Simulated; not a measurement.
**CO2: O-17 NMR of the central transition**

Cell: a computed structure from the Materials Project (it need not be an observed phase), atoms as given.

```cif
data_CO2
_symmetry_space_group_name_H-M 'Pna2_1'
_symmetry_Int_Tables_number 33
_cell_length_a 10.9947
_cell_length_b 3.7668
_cell_length_c 5.5833
_cell_angle_alpha 90.000
_cell_angle_beta 90.000
_cell_angle_gamma 90.000
loop_
_atom_site_label
_atom_site_type_symbol
_atom_site_symmetry_multiplicity
_atom_site_Wyckoff_symbol
_atom_site_fract_x
_atom_site_fract_y
_atom_site_fract_z
C C 4 a 0.6638 0.2373 0.1023
O5 O 4 a 0.5654 0.3277 0.0486
O9 O 4 a 0.7625 0.1467 0.1571
```

One atom of each set is listed.

Computed with an electronic-structure code: DFT, PBE, plane waves and PAW, scalar-relativistic, 420 eV cutoff, Γ-centred 2×6×4 k-points, Fermi–Dirac smearing 0.02 eV.

O-17 has I = 5/2 and Q = -25.58 mb (Pyykkö 2018); at 16.4 T its Larmor frequency is ν₀ = 94.7 MHz. Only the quadrupole interaction is simulated: positions count from each site's isotropic chemical shift, and J coupling is left out, as are shift anisotropy and dipolar coupling, which fast spinning averages.

Task: Give C_Q, η, the quadrupolar product P_Q = |C_Q|(1 + η²/3)^½, the second-order isotropic shift and the breadth of the pattern (fast magic-angle spinning) for each O site.

Result: 

```
site    first shell  C_Q (MHz)     η  P_Q (MHz)  δ_QIS (ppm)  breadth (kHz)
  O5  1 C at 1.17 Å      -4.27  0.05       4.27        -12.2           2.52
  O9  1 C at 1.18 Å      -4.69  0.02       4.69        -14.7           3.01
```

δ_QIS = −(ν_Q²/30ν₀²)[I(I+1) − 3/4](1 + η²/3) × 10⁶ ppm with ν_Q = 3|C_Q|/[2I(2I−1)]; it falls as 1/B₀² in ppm, and the breadth as 1/B₀ in kHz.

At O5 and O9 V_zz points along its bond to C (within 1°) in each case.

The largest force is 0.6 eV/Å, so the atoms aren't at the calculated equilibrium and relaxing them would move these values.

Timing: the run behind this (12 atoms in its input) needed 25 s on one thread of Intel Xeon Platinum 8375C (Ice Lake). Launch command: `dft run input.yaml --threads 1 --pin off --max-ram 2560MiB --backend cpu --events-out ev --progress --plain --runs-dir out`. The host was shared, and the program was a development build.
